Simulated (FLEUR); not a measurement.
# HfTe2 (P-3m1) in FLEUR: a series of runs

The runs below take HfTe2 through band structure, with PBE.

Everything below comes from runs of FLEUR MaX-R8.1 (later development tree). Logs are shortened: lines on timing, memory, paths and dates and some standing lists are left out, and cuts for length are marked.

### Step 1. Starting point

Symmetry: P-3m1, No. 164, trigonal system. The conventional cell has a = 3.992 Å, b = 3.992 Å, c = 7.032 Å, α = 90.00°, β = 90.00°, γ = 120.00°. Hf (site symmetry -3m) has 6 Te at 2.89 Å as nearest neighbours. Te (site symmetry 3m) has 3 Hf at 2.89 Å as nearest neighbours.

The cell is a database's computed one.

### Step 2. Band structure, PBE

Contents of inp.xml:

```xml
<?xml version="1.0" encoding="UTF-8" standalone="no"?>
<fleurInput fleurInputVersion="0.39">
   <comment>
      HfTe2                                                                                               
   </comment>
   <calculationSetup>
      <cutoffs Kmax="4.21" Gmax="13.0" GmaxXC="13.0" numbands="0"/>
      <scfLoop itmax="60" minDistance="0.00001" maxIterBroyd="15" imix="Anderson" alpha="0.05" precondParam="0.0" spinf="2.0" sdNocoIR="T"/>
      <coreElectrons ctail="T" frcor="F" kcrel="0" coretail_lmax="0"/>
      <xcFunctional name="pbe" relativisticCorrections="F"/>
      <magnetism jspins="1"/>
      <soc l_soc="F" theta="0.0" phi="0.0" spav="F"/>
      <expertModes spex="0" secvar="F"/>
      <geometryOptimization l_f="F" forcealpha="1.0" forcemix="BFGS" epsdisp="0.00001" epsforce="0.00001"/>
      <ldaU l_linMix="F" mixParam="0.05" spinf="1.0"/>
   </calculationSetup>
   <cell>
      <bzIntegration valenceElectrons="70.0" mode="hist" fermiSmearingEnergy="0.00183747">
         <kPointListSelection listName="default-1"/>
         <!-- k-points included here -->
         <xi:include xmlns:xi="http://www.w3.org/2001/XInclude" href="kpts.xml"> </xi:include>
      </bzIntegration>
      <!-- symmetry operations included here -->
      <xi:include xmlns:xi="http://www.w3.org/2001/XInclude" href="sym.xml"> </xi:include>
      <bulkLattice scale="1.0">
[... 33 lines left out ...]
         <lo type="SCLO" l="1" n="4" eDeriv="0"/>
         <lo type="SCLO" l="1" n="4" eDeriv="1"/>
         <lo type="SCLO" l="2" n="4" eDeriv="0"/>
         <lo type="SCLO" l="2" n="4" eDeriv="1"/>
         <lo type="SCLO" l="0" n="5" eDeriv="2"/>
         <lo type="SCLO" l="3" n="4" eDeriv="2"/>
      </species>
   </atomSpecies>
   <atomGroups>
      <atomGroup species="Hafnium (Hf)">
         <relPos label="                   1">.0000000000 .0000000000 .0000000000</relPos>
         <force calculate="T" relaxXYZ="TTT"/>
      </atomGroup>
      <atomGroup species="Tellurium (Te)">
         <relPos label="                   2">-1.000/3.000 1.000/3.000 -.2473006500</relPos>
         <relPos label="                   3">1.000/3.000 -1.000/3.000 .2473006500</relPos>
         <force calculate="T" relaxXYZ="TTT"/>
      </atomGroup>
   </atomGroups>
   <output dos="F" band="F" slice="F">
      <checks vchk="F" cdinf="F"/>
      <bandDOS minEnergy="-.5*Htr" maxEnergy="0.5*Htr" sigma="0.015" storeEVData="T"/>
      <vacuumDOS vacdos="F" integ="F" star="F" nstars="0" locx1="0.0" locy1="0.0" locx2="0.0" locy2="0.0" nstm="0" tworkf="0.0"/>
      <unfoldingBand unfoldBand="F" supercellX="1" supercellY="1" supercellZ="1"/>
      <plotting iplot="0" polar="F">
         <plot TwoD="T" vec1="  1.0  0.0  0.0" vec2="  0.0  1.0  0.0" vec3="  0.0  0.0  1.0" zero="  0.0  0.0  0.0" file="plot"/>
      </plotting>
      <chargeDensitySlicing numkpt="0" minEigenval="0.0" maxEigenval="0.0" nnne="0" pallst="F"/>
      <specialOutput eonly="F"/>
      <moessbauerParams electricFieldGradient="T" isomerShift="T" coreHyperfine="T" valenceHyperfine="T"/>
      <magneticCircularDichroism mcd="F" energyLo="-10.0" energyUp="0.0"/>
   </output>
  <!-- We include the file relax.xml here to enable relaxations (see documentation) -->
  <xi:include xmlns:xi="http://www.w3.org/2001/XInclude" href="relax.xml"> <xi:fallback/> </xi:include>
</fleurInput>
```

Contents of crystal.txt:

```
HfTe2
&input cartesian=F /
3.9924001523  0.0000000000  0.0000000000
-1.9962000762  3.4575199540  0.0000000000
0.0000000000  0.0000000000  7.0323627100
1.8897261246
1.0 1.0 1.0

3
72 0.0000000000  0.0000000000  0.0000000000
52 0.6666666667  0.3333333333  0.7526993500
52 0.3333333333  0.6666666667  0.2473006500

&kpt div1=8 div2=8 div3=4 gamma=T /
```

Contents of inp.xml (bands):

```
<?xml version="1.0" encoding="UTF-8" standalone="no"?>
<fleurInput fleurInputVersion="0.39">
   <comment>
      HfTe2                                                                                               
   </comment>
   <calculationSetup>
      <cutoffs Kmax="4.21" Gmax="13.0" GmaxXC="13.0" numbands="0"/>
      <scfLoop itmax="60" minDistance="0.00001" maxIterBroyd="15" imix="Anderson" alpha="0.05" precondParam="0.0" spinf="2.0" sdNocoIR="T"/>
      <coreElectrons ctail="T" frcor="F" kcrel="0" coretail_lmax="0"/>
      <xcFunctional name="pbe" relativisticCorrections="F"/>
      <magnetism jspins="1"/>
      <soc l_soc="F" theta="0.0" phi="0.0" spav="F"/>
      <expertModes spex="0" secvar="F"/>
      <geometryOptimization l_f="F" forcealpha="1.0" forcemix="BFGS" epsdisp="0.00001" epsforce="0.00001"/>
      <ldaU l_linMix="F" mixParam="0.05" spinf="1.0"/>
   </calculationSetup>
   <cell>
      <bzIntegration valenceElectrons="70.0" mode="hist" fermiSmearingEnergy="0.00183747">
         <kPointListSelection listName="path-1"/>
         <!-- k-points included here -->
         <xi:include xmlns:xi="http://www.w3.org/2001/XInclude" href="kpts.xml"> </xi:include>
      </bzIntegration>
      <!-- symmetry operations included here -->
      <xi:include xmlns:xi="http://www.w3.org/2001/XInclude" href="sym.xml"> </xi:include>
[... 34 lines left out ...]
         <lo type="SCLO" l="1" n="4" eDeriv="0"/>
         <lo type="SCLO" l="1" n="4" eDeriv="1"/>
         <lo type="SCLO" l="2" n="4" eDeriv="0"/>
         <lo type="SCLO" l="2" n="4" eDeriv="1"/>
         <lo type="SCLO" l="0" n="5" eDeriv="2"/>
         <lo type="SCLO" l="3" n="4" eDeriv="2"/>
      </species>
   </atomSpecies>
   <atomGroups>
      <atomGroup species="Hafnium (Hf)">
         <relPos label="                   1">.0000000000 .0000000000 .0000000000</relPos>
         <force calculate="T" relaxXYZ="TTT"/>
      </atomGroup>
      <atomGroup species="Tellurium (Te)">
         <relPos label="                   2">-1.000/3.000 1.000/3.000 -.2473006500</relPos>
         <relPos label="                   3">1.000/3.000 -1.000/3.000 .2473006500</relPos>
         <force calculate="T" relaxXYZ="TTT"/>
      </atomGroup>
   </atomGroups>
   <output dos="F" band="T" slice="F">
      <checks vchk="F" cdinf="F"/>
      <bandDOS minEnergy="-.5*Htr" maxEnergy="0.5*Htr" sigma="0.015" storeEVData="T"/>
      <vacuumDOS vacdos="F" integ="F" star="F" nstars="0" locx1="0.0" locy1="0.0" locx2="0.0" locy2="0.0" nstm="0" tworkf="0.0"/>
      <unfoldingBand unfoldBand="F" supercellX="1" supercellY="1" supercellZ="1"/>
      <plotting iplot="0" polar="F">
         <plot TwoD="T" vec1="  1.0  0.0  0.0" vec2="  0.0  1.0  0.0" vec3="  0.0  0.0  1.0" zero="  0.0  0.0  0.0" file="plot"/>
      </plotting>
      <chargeDensitySlicing numkpt="0" minEigenval="0.0" maxEigenval="0.0" nnne="0" pallst="F"/>
      <specialOutput eonly="F"/>
      <moessbauerParams electricFieldGradient="T" isomerShift="T" coreHyperfine="T" valenceHyperfine="T"/>
      <magneticCircularDichroism mcd="F" energyLo="-10.0" energyUp="0.0"/>
   </output>
  <!-- We include the file relax.xml here to enable relaxations (see documentation) -->
  <xi:include xmlns:xi="http://www.w3.org/2001/XInclude" href="relax.xml"> <xi:fallback/> </xi:include>
</fleurInput>
```

Potentials or basis: all-electron, FLAPW.

On the command line:

```bash
$ inpgen -f crystal.txt -profile fastHighL
$ # inp.xml edited to the form shown
$ fleur_MPI
$ fleur_MPI   # second run, on inp.xml (bands)
```

Standard output:

```text
Welcome to FLEUR        (www.flapw.de)
      MaX-Release 8.1          (www.max-centre.eu)

 ========== k-point set info ==========
 Selected k-point list: default-1
 k-point list type: mesh
 8 x 8 x 4
 Number of k points: 35

 ------------Calculation Setup---------------------------
 Number of MPI-tasks      :            1
 Number of PE/node        :            1
 Number of OMP-threads    :            1
 Most efficient MPI parallelization for:
           1           5           7          35
 Additional eigenvalue parallelization possible
 Number of basis functions:          964
 Approximate size of matrices (H+S) per k-point:         0.014 GB
 --------------------------------------------------------
 Iteration:     1   Distance:       7.12543213 me/bohr^3
 Iteration:     2   Distance:       6.51261153 me/bohr^3
 Iteration:     3   Distance:       3.69710760 me/bohr^3
 Iteration:     4   Distance:       1.72018825 me/bohr^3
 Iteration:     5   Distance:       1.33862523 me/bohr^3
 Iteration:     6   Distance:       0.78987185 me/bohr^3
 Iteration:     7   Distance:       0.36311460 me/bohr^3
 Iteration:     8   Distance:       0.26225945 me/bohr^3
 Iteration:     9   Distance:       0.08740648 me/bohr^3
 Iteration:    10   Distance:       0.04205523 me/bohr^3
 Iteration:    11   Distance:       0.00843003 me/bohr^3
 Iteration:    12   Distance:       0.00584832 me/bohr^3
 Iteration:    13   Distance:       0.00111251 me/bohr^3
 Iteration:    14   Distance:       0.00044648 me/bohr^3
 Iteration:    15   Distance:       0.00017989 me/bohr^3
 Iteration:    16   Distance:       0.00016425 me/bohr^3
 Iteration:    17   Distance:       0.00011431 me/bohr^3
 Iteration:    18   Distance:       0.00004297 me/bohr^3
 Iteration:    19   Distance:       0.00001605 me/bohr^3
 Iteration:    20   Distance:       0.00000508 me/bohr^3

 ********************************************************************
 Run finished successfully
 Stop message:
   all done
 ********************************************************************
```

It took 4 min on 1 thread of Arm Neoverse V2, shared host; peak memory 0.1 GiB.

What came out:

* Free energy: -780738.4360 eV
* Band gap along the path: none (metal or under the smearing width)
* Valence electrons inside the program's atomic spheres: Hf 23.90; Te 19.18 (radii Hf 2.66, Te 2.33 bohr)

Levels at the corners of the path, in eV from the Fermi level:
| point | band 31 | band 32 | band 33 | band 34 | band 35 | band 36 | band 37 | band 38 | band 39 | band 40 |
| --- | --- | --- | --- | --- | --- | --- | --- | --- | --- | --- |
| Γ | -2.21 | -2.21 | -0.24 | 0.29 | 0.29 | 0.85 | 0.87 | 0.87 | 3.98 | 3.98 |
| M | -3.46 | -2.62 | -2.34 | -2.22 | -1.28 | 0.11 | 2.33 | 2.33 | 3.41 | 4.59 |
| K | -3.61 | -3.61 | -2.36 | -2.36 | -2.30 | 1.39 | 2.30 | 2.30 | 3.49 | 3.49 |
| Γ | -2.21 | -2.21 | -0.24 | 0.29 | 0.29 | 0.85 | 0.87 | 0.87 | 3.98 | 3.98 |
| A | -2.20 | -2.17 | -2.17 | 0.16 | 0.16 | 0.86 | 0.86 | 1.33 | 4.30 | 4.30 |
| L | -3.92 | -2.59 | -2.34 | -1.35 | -1.06 | -0.08 | 2.32 | 2.35 | 3.77 | 3.93 |
| H | -3.79 | -3.79 | -2.73 | -2.02 | -2.02 | 1.47 | 1.83 | 1.83 | 4.20 | 4.20 |
| A | -2.20 | -2.17 | -2.17 | 0.16 | 0.16 | 0.86 | 0.86 | 1.33 | 4.30 | 4.30 |
| L | -3.92 | -2.59 | -2.34 | -1.35 | -1.06 | -0.08 | 2.32 | 2.35 | 3.77 | 3.93 |
| M | -3.46 | -2.62 | -2.34 | -2.22 | -1.28 | 0.11 | 2.33 | 2.33 | 3.41 | 4.59 |
| K | -3.61 | -3.61 | -2.36 | -2.36 | -2.30 | 1.39 | 2.30 | 2.30 | 3.49 | 3.49 |
| H | -3.79 | -3.79 | -2.73 | -2.02 | -2.02 | 1.47 | 1.83 | 1.83 | 4.20 | 4.20 |

Core levels (eV from the Fermi level):
```
atom                                                                                                                                                                                                          levels
1 Hf  1s1/2 -65198.0, 2s1/2 -11139.8, 2p1/2 -10638.1, 2p3/2 -9446.1, 3s1/2 -2535.2, 3p1/2 -2313.1, 3p3/2 -2057.6, 4s1/2 -507.7, 3d3/2 -1682.1, 3d5/2 -1626.4, 4p1/2 -416.7, 4p3/2 -358.3, 4d3/2 -208.9, 4d5/2 -198.2
2 Te                                                                 1s1/2 -31602.4, 2s1/2 -4840.4, 2p1/2 -4534.7, 2p3/2 -4260.2, 3s1/2 -959.2, 3p1/2 -833.5, 3p3/2 -782.3, 4s1/2 -159.0, 3d3/2 -560.7, 3d5/2 -550.0
3 Te                                                                 1s1/2 -31602.4, 2s1/2 -4840.4, 2p1/2 -4534.7, 2p3/2 -4260.2, 3s1/2 -959.2, 3p1/2 -833.5, 3p3/2 -782.3, 4s1/2 -159.0, 3d3/2 -560.7, 3d5/2 -550.0
```

Caveat: spin-orbit coupling is left out, which moves the levels of the heavy elements.

### Step 3. Band structure, PBE, spin-orbit coupling, no magnetisation

Changes to inp.xml since step 2:

```diff
@@ -6,3 +6,3 @@
    <calculationSetup>
-      <cutoffs Kmax="4.21" Gmax="13.0" GmaxXC="13.0" numbands="0"/>
+      <cutoffs Kmax="4.21" Gmax="13.0" GmaxXC="13.0" numbands="150"/>
       <scfLoop itmax="60" minDistance="0.00001" maxIterBroyd="15" imix="Anderson" alpha="0.05" precondParam="0.0" spinf="2.0" sdNocoIR="T"/>
@@ -11,3 +11,3 @@
       <magnetism jspins="1"/>
-      <soc l_soc="F" theta="0.0" phi="0.0" spav="F"/>
+      <soc l_soc="T" theta="0.0" phi="0.0" spav="F"/>
       <expertModes spex="0" secvar="F"/>
```

Edit crystal.txt of step 2 so:

```diff
@@ -13,2 +13,3 @@
 
-&kpt div1=8 div2=8 div3=4 gamma=T /
+&soc 0.0 0.0 /
+&kpt div1=6 div2=6 div3=3 gamma=T /
```

Changes to inp.xml (bands) since step 2:

```diff
@@ -6,3 +6,3 @@
    <calculationSetup>
-      <cutoffs Kmax="4.21" Gmax="13.0" GmaxXC="13.0" numbands="0"/>
+      <cutoffs Kmax="4.21" Gmax="13.0" GmaxXC="13.0" numbands="150"/>
       <scfLoop itmax="60" minDistance="0.00001" maxIterBroyd="15" imix="Anderson" alpha="0.05" precondParam="0.0" spinf="2.0" sdNocoIR="T"/>
@@ -11,3 +11,3 @@
       <magnetism jspins="1"/>
-      <soc l_soc="F" theta="0.0" phi="0.0" spav="F"/>
+      <soc l_soc="T" theta="0.0" phi="0.0" spav="F"/>
       <expertModes spex="0" secvar="F"/>
```

Potentials or basis: all-electron, FLAPW.

On the command line:

```bash
$ inpgen -f crystal.txt -profile fastHighL
$ # inp.xml edited to the form shown
$ fleur_MPI
$ fleur_MPI   # second run, on inp.xml (bands)
```

Wall time 6.7 min (1 thread of Arm Neoverse V2, shared host); peak memory 0.2 GiB.

It converged, with:

| Quantity | Value |
| --- | --- |
| Free energy | -780739.5257 eV |
| Band gap along the path | none (metal or under the smearing width) |
| Valence electrons inside the program's atomic spheres | Hf 23.91; Te 19.18 (radii Hf 2.66, Te 2.33 bohr) |

Levels at the corners of the path, in eV from the Fermi level:
| point | band 67 | band 68 | band 69 | band 70 | band 71 | band 72 | band 73 | band 74 |
| --- | --- | --- | --- | --- | --- | --- | --- | --- |
| Γ | 0.34 | 0.34 | 0.65 | 0.65 | 0.69 | 0.69 | 0.88 | 0.88 |
| M | -2.20 | -2.20 | -1.22 | -1.22 | 0.11 | 0.11 | 2.18 | 2.18 |
| K | -2.33 | -2.33 | -2.23 | -2.23 | 1.36 | 1.36 | 2.15 | 2.15 |
| Γ | 0.34 | 0.34 | 0.65 | 0.65 | 0.69 | 0.69 | 0.88 | 0.88 |
| A | -0.12 | -0.12 | 0.51 | 0.51 | 0.80 | 0.80 | 0.86 | 0.86 |
| L | -1.56 | -1.56 | -0.85 | -0.85 | -0.08 | -0.08 | 2.20 | 2.20 |
| H | -2.04 | -2.04 | -1.98 | -1.98 | 1.44 | 1.44 | 1.70 | 1.70 |
| A | -0.12 | -0.12 | 0.51 | 0.51 | 0.80 | 0.80 | 0.86 | 0.86 |
| L | -1.56 | -1.56 | -0.85 | -0.85 | -0.08 | -0.08 | 2.20 | 2.20 |
| M | -2.20 | -2.20 | -1.22 | -1.22 | 0.11 | 0.11 | 2.18 | 2.18 |
| K | -2.33 | -2.33 | -2.23 | -2.23 | 1.36 | 1.36 | 2.15 | 2.15 |
| H | -2.04 | -2.04 | -1.98 | -1.98 | 1.44 | 1.44 | 1.70 | 1.70 |

Core levels (eV from the Fermi level):
| atom | levels |
| --- | --- |
| 1 Hf | 1s1/2 -65198.0, 2s1/2 -11139.8, 2p1/2 -10638.2, 2p3/2 -9446.2, 3s1/2 -2535.3, 3p1/2 -2313.1, 3p3/2 -2057.6, 4s1/2 -507.8, 3d3/2 -1682.1, 3d5/2 -1626.4, 4p1/2 -416.8, 4p3/2 -358.3, 4d3/2 -208.9, 4d5/2 -198.2 |
| 2 Te | 1s1/2 -31602.5, 2s1/2 -4840.5, 2p1/2 -4534.7, 2p3/2 -4260.2, 3s1/2 -959.2, 3p1/2 -833.6, 3p3/2 -782.4, 4s1/2 -159.1, 3d3/2 -560.8, 3d5/2 -550.1 |
| 3 Te | 1s1/2 -31602.5, 2s1/2 -4840.5, 2p1/2 -4534.7, 2p3/2 -4260.2, 3s1/2 -959.2, 3p1/2 -833.6, 3p3/2 -782.4, 4s1/2 -159.1, 3d3/2 -560.8, 3d5/2 -550.1 |

Caveat: spin-orbit coupling is added in second variation on a limited number of bands.
